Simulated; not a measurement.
# ZrRh: LDA, GGA and meta-GGA on one cell

How much do pressure and electronic structure of ZrRh hang on the functional? The cell is held and solved under LDA, PBEsol, r²SCAN. Some runs scale the volume too.

Computed with an electronic-structure code (DFT, scalar-relativistic, functionals as named in each step, unless a step's input says otherwise).

### Step 1. Starting point

The structure is cubic, space group Pm-3m (No. 221). Conventional cell: a = 3.295 Å, b = 3.295 Å, c = 3.295 Å, α = 90.00°, β = 90.00°, γ = 90.00°. Around Zr (site symmetry m-3m) lie 8 Rh at 2.85 Å. Around Rh (site symmetry m-3m) lie 8 Zr at 2.85 Å.

Structure file:

```cif
data_structure
_symmetry_space_group_name_H-M 'Pm-3m'
_symmetry_Int_Tables_number 221
_cell_length_a 3.2950
_cell_length_b 3.2950
_cell_length_c 3.2950
_cell_angle_alpha 90.000
_cell_angle_beta 90.000
_cell_angle_gamma 90.000
_cell_volume 35.77
loop_
_atom_site_label
_atom_site_type_symbol
_atom_site_symmetry_multiplicity
_atom_site_Wyckoff_symbol
_atom_site_fract_x
_atom_site_fract_y
_atom_site_fract_z
_atom_site_occupancy
Zr1 Zr 1 b 0.50000 0.50000 0.50000 1
Rh1 Rh 1 a 0.00000 0.00000 0.00000 1
```

The file gives the conventional cell by its symmetry; the runs use the cell typed in the input.

Atoms are numbered in the order of the input: Zr1, Rh2.

### Step 2. LDA, LAPW

Input file input.yaml:

```yaml
crystal:
  lattice:
    - [3.295, 0.0, 0.0]
    - [0.0, 3.295, 0.0]
    - [0.0, 0.0, 3.295]
  atoms:
    - { symbol: Zr, position: [0.5, 0.5, 0.5] }
    - { symbol: Rh, position: [0.0, 0.0, 0.0] }
kpoints:
  mp_grid: { grid: [10, 10, 10] }
  band_path:
    path:
      - [0.0, 0.0, 0.0]
      - [0.0, 0.5, 0.0]
      - [0.5, 0.5, 0.0]
      - [0.0, 0.0, 0.0]
      - [0.5, 0.5, 0.5]
      - [0.0, 0.5, 0.0]
      - [0.5, 0.5, 0.5]
      - [0.5, 0.5, 0.0]
    npoints: 5
scf:
  occupations: { method: fermi_dirac, width: 0.03 }
hamiltonian:
  xc: lda
  pseudopotentials: { kind: all_electron, lapw: { basis_error: 0.00025 } }
output:
  forces: true
  stress: true
  eigenvalues: true
```

Output, shortened:

```text
LAPW: plane waves up to 8.272 Å⁻¹, error target 2.5e-4 eV per atom; small_component_spin mean_spin; Zr in spheres of 1.383 Å, 30 of its electrons in bands, Dirac shells []; Rh in spheres of 1.471 Å, 27 of its electrons in bands, Dirac shells []
[...]
Pseudopotentials: kind: all_electron
Pseudopotential: Zr, LAPW, valence charge 30, Koelling and Harmon's equation, gaussian nucleus
Pseudopotential: Rh, LAPW, valence charge 27, Koelling and Harmon's equation, gaussian nucleus
Functional definition: SPW92
[...]
Crystal: 2 atoms, lattice volume = 35.774 Å³
Basis set: ecut = 260.6840753441647 eV, 341 PW (Γ), exchange–correlation at level 2
Bands: 35, of which v1, the nominal top of the filled ones, is band 29 counted from 1 (28 counted from 0)
Symmetry: 48 space group operations
Space group: Pm-3m (ITA 221), of the structure as read, at distance tolerance 3.3e-5 Å
k-points: 56 of 1000
[...]
SCF iter   1: F=—  HF=-227886.184384 eV  |F-HF|=—  |Δ(HF+E_count)|=         —  Δρ=2.86e-2  dr2=2.21e-1  ethr=3.87e-4  ⟨swp⟩=2.8  Hψ=12232  notcnv=0
[...]
the basis was enlarged: its passes take 898.8 KiB over the memory plan, 1 of 1 planned eigensolver slots
[...]
SCF iter  11: F=-227885.518649 eV  HF=-227885.518649 eV  |F-HF|=1.83e-8  |Δ(HF+E_count)|=   3.99e-9  Δρ=7.67e-6  dr2=2.05e-8  ethr=2.21e-10  ⟨swp⟩=2.0  Hψ=5779  notcnv=0
[...]
NSCF: frozen V_eff on 36 k-points
SCF converged after 11 iterations
Free energy (F): -227885.518649 eV
[...]
E sigma→0 (E₀):  -227885.516825 eV
Entropy (-TS):   -0.003648 eV (-1.824 meV/atom)
Fermi energy:    19.819043 eV
[...]
--- Forces (eV/Å), atoms counted from 1 ---
  atom   1  Zr    -0.00000000     0.00000000     0.00000000
  atom   2  Rh    -0.00000000    -0.00000000    -0.00000000
[...]
--- Stress (GPa, compression-positive) ---
      -10.503841      -0.000000       0.000000
       -0.000000     -10.503841       0.000000
        0.000000       0.000000     -10.503841
  P = ⅓ Tr σ = -10.5038 GPa (-105.038 kbar)
--- Band table (eV; the first three rows and the last of 56) ---
[...]
```

Wall time 8.9 s (1 thread, shared host).

Result: pressure -10.50 GPa; no gap.

### Step 3. LDA, PAW

Edit input.yaml of step 2 so:

```diff
@@ -25,3 +25,3 @@
   xc: lda
-  pseudopotentials: { kind: all_electron, lapw: { basis_error: 0.00025 } }
+  pseudopotentials: { kind: paw }
 output:
@@ -30 +30,2 @@
   eigenvalues: true
+  efg: { contact_densities: true }
```

Output, shortened:

```text
Zr, Rh: output.efg is read without spin–orbit coupling, which moves field gradients at and beside such atoms by some per cent and up to a factor of two; PAW files take it under magnetization.noncollinear and magnetization.spin_orbit
[...]
Pseudopotentials: kind: paw
Pseudopotential: Zr, paw, valence charge 12, recommended cutoff 420 eV (normal)
Pseudopotential: Rh, paw, valence charge 17, recommended cutoff 420 eV (normal)
[... 1 set-up line as earlier in the session ...]
[...]
Crystal: 2 atoms, lattice volume = 35.774 Å³
Basis set: ecut = 420 eV, 739 PW (Γ)
Bands: 19, of which v1, the nominal top of the filled ones, is band 15 counted from 1 (14 counted from 0)
[... 2 set-up lines as earlier in the session ...]
k-points: 56 of 1000
[...]
  atom   1  Zr     0.00000000    -0.00000000    -0.00000000
  atom   2  Rh    -0.00000000    -0.00000000     0.00000000
[...]
--- Stress (GPa, compression-positive) ---
      -10.521205      -0.000000       0.000000
       -0.000000     -10.521205       0.000000
        0.000000       0.000000     -10.521205
  P = ⅓ Tr σ = -10.5212 GPa (-105.212 kbar)
--- PAW observables at the nuclei: V_zz in 10²¹ V/m², potentials from the cell's mean, atoms counted from 1 ---
  atom   1  Zr V_zz =    +0.000000   η = 0.0000   by run symmetry: forbidden
            electrostatic potential = -5932.221301 V   contact ρ = 488390.781337 e/Å³
  atom   2  Rh V_zz =    +0.000000   η = 0.0000   by run symmetry: forbidden
            electrostatic potential = -7025.318225 V   contact ρ = 786629.392038 e/Å³
--- Band table (eV; the first three rows and the last of 56) ---
  k-point 0: bands = ["-60.6760", "-31.4118", "-28.6309", "-28.6309", "-28.6309", "-9.2901", "-9.2901", "-9.2901", "10.8133", "12.8581", "12.8581", "15.4461", "15.4461", "15.4461", "18.8088", "18.8088", "21.8640", "21.8640", "21.8640"]
[...]
```

It took 1.9 s on 1 thread, shared host.

This run gives: pressure -10.52 GPa; no gap.

### Step 4. PBEsol, LAPW

Edit input.yaml of step 3 so:

```diff
@@ -24,4 +24,4 @@
 hamiltonian:
-  xc: lda
-  pseudopotentials: { kind: paw }
+  xc: pbesol
+  pseudopotentials: { kind: all_electron, lapw: { basis_error: 0.00025 } }
 output:
@@ -30,2 +30 @@
   eigenvalues: true
-  efg: { contact_densities: true }
```

Output, shortened:

```text
LAPW: plane waves up to 8.288 Å⁻¹, error target 2.5e-4 eV per atom; small_component_spin mean_spin; Zr in spheres of 1.385 Å, 30 of its electrons in bands, Dirac shells []; Rh in spheres of 1.469 Å, 27 of its electrons in bands, Dirac shells []
[...]
[... 3 set-up lines as earlier in the session ...]
Functional definition: PBEsol
[...]
Crystal: 2 atoms, lattice volume = 35.774 Å³
Basis set: ecut = 261.69008139513966 eV, 341 PW (Γ), exchange–correlation at level 2
Bands: 35, of which v1, the nominal top of the filled ones, is band 29 counted from 1 (28 counted from 0)
[... 2 set-up lines as earlier in the session ...]
k-points: 56 of 1000
[...]
the basis was enlarged: its passes take 535.3 KiB over the memory plan, 1 of 1 planned eigensolver slots
[...]
SCF iter  12: F=-227996.577245 eV  HF=-227996.577245 eV  |F-HF|=2.55e-8  |Δ(HF+E_count)|=   1.46e-8  Δρ=4.15e-6  dr2=1.04e-8  ethr=1.34e-10  ⟨swp⟩=2.0  Hψ=5775  notcnv=0
[...]
NSCF: frozen V_eff on 36 k-points
SCF converged after 12 iterations
Free energy (F): -227996.577245 eV
[...]
E sigma→0 (E₀):  -227996.575362 eV
Entropy (-TS):   -0.003766 eV (-1.883 meV/atom)
Fermi energy:    19.979666 eV
[...]
--- Forces (eV/Å), atoms counted from 1 ---
  atom   1  Zr    -0.00000000     0.00000000     0.00000000
  atom   2  Rh    -0.00000000    -0.00000000     0.00000000
[...]
--- Stress (GPa, compression-positive) ---
       -6.514535       0.000000       0.000000
        0.000000      -6.514535       0.000000
        0.000000       0.000000      -6.514535
  P = ⅓ Tr σ = -6.5145 GPa (-65.145 kbar)
--- Band table (eV; the first three rows and the last of 56) ---
[...]
```

Wall time 9.3 s (1 thread, shared host).

Result: pressure -6.51 GPa; no gap.

### Step 5. PBEsol, PAW

Edit input.yaml of step 4 so:

```diff
@@ -25,3 +25,3 @@
   xc: pbesol
-  pseudopotentials: { kind: all_electron, lapw: { basis_error: 0.00025 } }
+  pseudopotentials: { kind: paw }
 output:
@@ -30 +30,2 @@
   eigenvalues: true
+  efg: { contact_densities: true }
```

Output, shortened:

```text
Zr, Rh: output.efg is read without spin–orbit coupling, which moves field gradients at and beside such atoms by some per cent and up to a factor of two; PAW files take it under magnetization.noncollinear and magnetization.spin_orbit
[...]
[... 4 set-up lines as earlier in the session ...]
[...]
Crystal: 2 atoms, lattice volume = 35.774 Å³
Basis set: ecut = 420 eV, 739 PW (Γ), exchange–correlation on 48×48×48 points (8 copies of the dense FFT grid, shifted against one another)
Bands: 19, of which v1, the nominal top of the filled ones, is band 15 counted from 1 (14 counted from 0)
[... 2 set-up lines as earlier in the session ...]
k-points: 56 of 1000
[...]
  atom   1  Zr     0.00000000    -0.00000000     0.00000000
  atom   2  Rh    -0.00000000     0.00000000    -0.00000000
[...]
--- Stress (GPa, compression-positive) ---
       -6.518421      -0.000000       0.000000
       -0.000000      -6.518421       0.000000
        0.000000       0.000000      -6.518421
  P = ⅓ Tr σ = -6.5184 GPa (-65.184 kbar)
--- PAW observables at the nuclei: V_zz in 10²¹ V/m², potentials from the cell's mean, atoms counted from 1 ---
  atom   1  Zr V_zz =    +0.000000   η = 0.0000   by run symmetry: forbidden
            electrostatic potential = -5931.972605 V   contact ρ = 489728.406949 e/Å³
  atom   2  Rh V_zz =    -0.000000   η = 0.0000   by run symmetry: forbidden
            electrostatic potential = -7025.104198 V   contact ρ = 788693.685372 e/Å³
--- Band table (eV; the first three rows and the last of 56) ---
  k-point 0: bands = ["-60.6035", "-31.2743", "-28.5183", "-28.5183", "-28.5183", "-9.1333", "-9.1333", "-9.1333", "10.9635", "13.0108", "13.0108", "15.6118", "15.6118", "15.6118", "18.9812", "18.9812", "22.0454", "22.0454", "22.0454"]
[...]
```

Run time: 2 s. Hardware: 1 thread, shared host.

Result: pressure -6.52 GPa; no gap.

### Step 6. PBEsol, LAPW, volume × 0.96

Input file input.yaml:

```yaml
crystal:
  lattice:
    - [3.250467514, 0.0, 0.0]
    - [0.0, 3.250467514, 0.0]
    - [0.0, 0.0, 3.250467514]
  atoms:
    - { symbol: Zr, position: [0.5, 0.5, 0.5] }
    - { symbol: Rh, position: [0.0, 0.0, 0.0] }
kpoints:
  mp_grid: { grid: [10, 10, 10] }
scf:
  occupations: { method: fermi_dirac, width: 0.03 }
hamiltonian:
  xc: pbesol
  pseudopotentials: { kind: all_electron, lapw: { basis_error: 0.00025 } }
output:
  forces: true
  stress: true
  eigenvalues: true
```

Output, shortened:

```text
LAPW: plane waves up to 8.405 Å⁻¹, error target 2.5e-4 eV per atom; small_component_spin mean_spin; Zr in spheres of 1.365 Å, 30 of its electrons in bands, Dirac shells []; Rh in spheres of 1.450 Å, 27 of its electrons in bands, Dirac shells []
[...]
[... 4 set-up lines as earlier in the session ...]
[...]
Crystal: 2 atoms, lattice volume = 34.343 Å³
Basis set: ecut = 269.1714315367105 eV, 341 PW (Γ), exchange–correlation at level 2
Bands: 35, of which v1, the nominal top of the filled ones, is band 29 counted from 1 (28 counted from 0)
[... 2 set-up lines as earlier in the session ...]
k-points: 56 of 1000
[...]
SCF iter   1: F=—  HF=-227997.356344 eV  |F-HF|=—  |Δ(HF+E_count)|=         —  Δρ=3.53e-2  dr2=4.11e-1  ethr=7.19e-4  ⟨swp⟩=2.4  Hψ=12095  notcnv=0
[...]
the basis was enlarged: its passes take 955.6 KiB over the memory plan, 1 of 1 planned eigensolver slots
[...]
SCF iter  10: F=-227996.605916 eV  HF=-227996.605916 eV  |F-HF|=2.18e-8  |Δ(HF+E_count)|=   1.11e-7  Δρ=4.24e-6  dr2=7.76e-9  ethr=8.15e-10  ⟨swp⟩=2.0  Hψ=5770  notcnv=0
[...]
SCF converged after 10 iterations
Free energy (F): -227996.605916 eV
[...]
E sigma→0 (E₀):  -227996.604366 eV
Entropy (-TS):   -0.003100 eV (-1.550 meV/atom)
Fermi energy:    20.956005 eV
[...]
--- Forces (eV/Å), atoms counted from 1 ---
  atom   1  Zr    -0.00000000    -0.00000000    -0.00000000
  atom   2  Rh    -0.00000000     0.00000000     0.00000000
[...]
--- Stress (GPa, compression-positive) ---
        0.346686       0.000000       0.000000
        0.000000       0.346686       0.000000
        0.000000       0.000000       0.346686
  P = ⅓ Tr σ = 0.3467 GPa (3.467 kbar)
--- Band table (eV; the first three rows and the last of 56) ---
[...]
```

Wall time 7.5 s (1 thread, shared host).

Read from it: pressure 0.35 GPa; no gap.

### Step 7. PBEsol, PAW, volume × 0.96

Edit input.yaml of step 6 so:

```diff
@@ -14,3 +14,3 @@
   xc: pbesol
-  pseudopotentials: { kind: all_electron, lapw: { basis_error: 0.00025 } }
+  pseudopotentials: { kind: paw }
 output:
@@ -19 +19,2 @@
   eigenvalues: true
+  efg: { contact_densities: true }
```

Output, shortened:

```text
Zr, Rh: output.efg is read without spin–orbit coupling, which moves field gradients at and beside such atoms by some per cent and up to a factor of two; PAW files take it under magnetization.noncollinear and magnetization.spin_orbit
[...]
[... 4 set-up lines as earlier in the session ...]
[...]
Crystal: 2 atoms, lattice volume = 34.343 Å³
Basis set: ecut = 420 eV, 691 PW (Γ), exchange–correlation on 48×48×48 points (8 copies of the dense FFT grid, shifted against one another)
Bands: 19, of which v1, the nominal top of the filled ones, is band 15 counted from 1 (14 counted from 0)
[... 2 set-up lines as earlier in the session ...]
k-points: 56 of 1000
[...]
  atom   1  Zr     0.00000000    -0.00000000     0.00000000
  atom   2  Rh    -0.00000000     0.00000000     0.00000000
[...]
--- Stress (GPa, compression-positive) ---
        0.343883      -0.000000       0.000000
        0.000000       0.343883       0.000000
        0.000000       0.000000       0.343883
  P = ⅓ Tr σ = 0.3439 GPa (3.439 kbar)
--- PAW observables at the nuclei: V_zz in 10²¹ V/m², potentials from the cell's mean, atoms counted from 1 ---
  atom   1  Zr V_zz =    +0.000000   η = 0.0000   by run symmetry: forbidden
            electrostatic potential = -5933.140692 V   contact ρ = 489729.569800 e/Å³
  atom   2  Rh V_zz =    +0.000000   η = 0.0000   by run symmetry: forbidden
            electrostatic potential = -7026.044099 V   contact ρ = 788697.595191 e/Å³
--- Band table (eV; the first three rows and the last of 56) ---
  k-point 0: bands = ["-59.7990", "-30.2889", "-27.7191", "-27.7191", "-27.7191", "-8.1413", "-8.1413", "-8.1413", "11.6997", "13.6166", "13.6166", "16.3834", "16.3834", "16.3834", "19.9184", "19.9184", "23.1552", "23.1552", "23.1552"]
[...]
```

Run time: 1.7 s. Hardware: 1 thread, shared host.

This run gives: pressure 0.34 GPa; no gap.

### Step 8. r²SCAN, LAPW

Input file input.yaml:

```yaml
crystal:
  lattice:
    - [3.295, 0.0, 0.0]
    - [0.0, 3.295, 0.0]
    - [0.0, 0.0, 3.295]
  atoms:
    - { symbol: Zr, position: [0.5, 0.5, 0.5] }
    - { symbol: Rh, position: [0.0, 0.0, 0.0] }
kpoints:
  mp_grid: { grid: [10, 10, 10] }
  band_path:
    path:
      - [0.0, 0.0, 0.0]
      - [0.0, 0.5, 0.0]
      - [0.5, 0.5, 0.0]
      - [0.0, 0.0, 0.0]
      - [0.5, 0.5, 0.5]
      - [0.0, 0.5, 0.0]
      - [0.5, 0.5, 0.5]
      - [0.5, 0.5, 0.0]
    npoints: 5
scf:
  occupations: { method: fermi_dirac, width: 0.03 }
hamiltonian:
  xc: r2scan
  pseudopotentials: { kind: all_electron, lapw: { basis_error: 0.00025 } }
output:
  forces: true
  stress: true
  eigenvalues: true
```

Output, shortened:

```text
LAPW: plane waves up to 8.292 Å⁻¹, error target 2.5e-4 eV per atom; small_component_spin mean_spin; Zr in spheres of 1.385 Å, 30 of its electrons in bands, Dirac shells []; Rh in spheres of 1.468 Å, 27 of its electrons in bands, Dirac shells []
[...]
[... 3 set-up lines as earlier in the session ...]
Functional definition: r2SCAN
[...]
Crystal: 2 atoms, lattice volume = 35.774 Å³
Basis set: ecut = 261.9886379496804 eV, 341 PW (Γ), exchange–correlation at level 3
Bands: 35, of which v1, the nominal top of the filled ones, is band 29 counted from 1 (28 counted from 0)
[... 2 set-up lines as earlier in the session ...]
k-points: 56 of 1000
[...]
the basis was enlarged: its passes take 4.8 MiB over the memory plan, 1 of 1 planned eigensolver slots
[...]
SCF iter  11: F=-228149.942362 eV  HF=-228149.942362 eV  |F-HF|=4.18e-8  |Δ(HF+E_count)|=   1.06e-8  Δρ=4.69e-6  dr2=1.36e-8  dr2_τ=8.88e-10  ethr=3.10e-10  ⟨swp⟩=2.5  Hψ=5808  notcnv=0
[...]
NSCF: frozen V_eff on 36 k-points
SCF converged after 11 iterations
Free energy (F): -228149.942362 eV
[...]
E sigma→0 (E₀):  -228149.940342 eV
Entropy (-TS):   -0.004040 eV (-2.020 meV/atom)
Fermi energy:    20.140947 eV
[...]
--- Forces (eV/Å), atoms counted from 1 ---
  atom   1  Zr    -0.00000000     0.00000000    -0.00000000
  atom   2  Rh    -0.00000000    -0.00000000     0.00000000
[...]
--- Stress (GPa, compression-positive) ---
       -2.444611      -0.000000       0.000000
       -0.000000      -2.444611       0.000000
        0.000000       0.000000      -2.444611
  P = ⅓ Tr σ = -2.4446 GPa (-24.446 kbar)
--- Band table (eV; the first three rows and the last of 56) ---
[...]
```

Run time: 11 s. Hardware: 1 thread, shared host.

Result: pressure -2.44 GPa; no gap.

### Step 9. r²SCAN, PAW

Edit input.yaml of step 8 so:

```diff
@@ -25,3 +25,3 @@
   xc: r2scan
-  pseudopotentials: { kind: all_electron, lapw: { basis_error: 0.00025 } }
+  pseudopotentials: { kind: paw }
 output:
@@ -30 +30,2 @@
   eigenvalues: true
+  efg: { contact_densities: true }
```

Output, shortened:

```text
Zr, Rh: output.efg is read without spin–orbit coupling, which moves field gradients at and beside such atoms by some per cent and up to a factor of two; PAW files take it under magnetization.noncollinear and magnetization.spin_orbit
[...]
[... 1 set-up line as earlier in the session ...]
Pseudopotential: Zr, paw, valence charge 12, recommended cutoff 500 eV (meta_gga)
Pseudopotential: Rh, paw, valence charge 17, recommended cutoff 500 eV (meta_gga)
[... 1 set-up line as earlier in the session ...]
[...]
Crystal: 2 atoms, lattice volume = 35.774 Å³
Basis set: ecut = 500 eV, 925 PW (Γ), exchange–correlation on 100×100×100 points (64 copies of the dense FFT grid, shifted against one another)
Bands: 19, of which v1, the nominal top of the filled ones, is band 15 counted from 1 (14 counted from 0)
[... 2 set-up lines as earlier in the session ...]
[...]
  atom   1  Zr     0.00000000    -0.00000000    -0.00000000
  atom   2  Rh    -0.00000000    -0.00000000    -0.00000000
[...]
--- Stress (GPa, compression-positive) ---
       -2.445258       0.000000       0.000000
        0.000000      -2.445258       0.000000
        0.000000       0.000000      -2.445258
  P = ⅓ Tr σ = -2.4453 GPa (-24.453 kbar)
--- PAW observables at the nuclei: V_zz in 10²¹ V/m², potentials from the cell's mean, atoms counted from 1 ---
  atom   1  Zr V_zz =    +0.000000   η = 0.0000   by run symmetry: forbidden
            electrostatic potential = -5931.237334 V   contact ρ = 490174.958647 e/Å³
  atom   2  Rh V_zz =    -0.000000   η = 0.0000   by run symmetry: forbidden
            electrostatic potential = -7024.993185 V   contact ρ = 789363.093796 e/Å³
--- Band table (eV; the first three rows and the last of 56) ---
  k-point 0: bands = ["-62.8272", "-33.0453", "-29.9167", "-29.9167", "-29.9167", "-10.1669", "-10.1669", "-10.1669", "10.7837", "12.9283", "12.9283", "15.6138", "15.6138", "15.6138", "19.2552", "19.2552", "22.3628", "22.3628", "22.3628"]
[...]
```

Wall time 3.5 s (1 thread, shared host).

Result: pressure -2.45 GPa; no gap.

### Step 10. Comparison

| run | pressure (GPa) | SCF cycles, all passes |
| --- | --- | --- |
| LDA, LAPW | -10.50 | 11 |
| LDA, PAW | -10.52 | 6 |
| PBEsol, LAPW | -6.51 | 12 |
| PBEsol, PAW | -6.52 | 6 |
| PBEsol, LAPW, volume × 0.96 | 0.35 | 10 |
| PBEsol, PAW, volume × 0.96 | 0.34 | 6 |
| r²SCAN, LAPW | -2.44 | 11 |
| r²SCAN, PAW | -2.45 | 7 |

### Step 11. Summary of results

| quantity | value |
| --- | --- |
| pressure, LDA (LAPW) | -10.50 GPa |
| pressure, PBEsol (LAPW) | -6.51 GPa |
| pressure, r²SCAN (LAPW) | -2.44 GPa |
| pressure, PBEsol, LAPW, volume × 0.96 | 0.35 GPa |

LAPW pressures run LDA (-10.5 GPa) < PBEsol (-6.5 GPa) < r²SCAN (-2.4 GPa); a lower pressure means a smaller equilibrium volume. A straight line through the two PBEsol volumes puts zero pressure near 17.21 Å³/atom. Over the pairs set side by side here (LDA, PBEsol, PBEsol, r²SCAN), PAW stays within 0.02 GPa of LAPW.
